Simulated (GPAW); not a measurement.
Set up this calculation in GPAW 26.7.0, as an ASE script.

```yaml
Task: single point
Functional: PBEsol
Potentials_or_basis: PAW data sets generated in the run's folder for this functional
Cutoff: 600 eV
Basis: pw
k_mesh: 8 × 8 × 8
Occupations: gaussian, width 0.1 eV
Spin: no spin polarisation
Maxiter: 150
```

The structure of AlAs lies in AlAs.xyz:

```xyz
2
Lattice="0.0000000000 2.8304000000 2.8304000000 2.8304000000 0.0000000000 2.8304000000 2.8304000000 2.8304000000 0.0000000000" Properties=species:S:1:pos:R:3 pbc="T T T"
As     1.4152000000      1.4152000000      1.4152000000
Al     0.0000000000      0.0000000000      0.0000000000
```

The cell isn't the ideal one: the cell as VASP's run set it.

The input as run:

run.py

```python
from ase.dft.bandgap import bandgap
from ase.io import read, write
from ase.units import GPa
from gpaw import GPAW, PW, setup_paths

setup_paths.insert(0, '.')

atoms = read('AlAs.xyz')

calc = GPAW(mode=PW(600),
            xc='PBEsol',
            kpts={'size': (8, 8, 8), 'gamma': True},
            occupations={'name': 'methfessel-paxton', 'order': 0, 'width': 0.1},
            nbands=11,
            convergence={'density': 1e-05, 'energy': 1e-05},
            maxiter=150,
            txt='gpaw.txt')
atoms.calc = calc
energy = atoms.get_potential_energy()
forces = atoms.get_forces()
stress = atoms.get_stress()
calc.write('gs.gpw')
write('result.traj', atoms)
print(f'Energy: {energy:.6f} eV')
print('Forces (eV/A):')
print(forces.round(4))
print('Stress (GPa):', (stress / GPa).round(3))
print('Fermi level:', round(calc.get_fermi_level(), 4), 'eV')
print(f'Gap: {bandgap(calc)[0]:.4f} eV, direct: {bandgap(calc, direct=True)[0]:.4f} eV')
```

Potentials or basis: PAW data sets generated in the run's folder for this functional, pw.

Launch:

```sh
$ gpaw-setup -f PBEsol Al As
$ OMP_NUM_THREADS=1 python run.py
```

Results of the run:

The pressure is 0.9 GPa and the band gap on the k mesh is 1.32 eV, indirect (least direct gap 1.98 eV).

It took 12 s on 1 thread of Arm Neoverse V1, with other jobs on the host, peak memory 0.15 GiB.
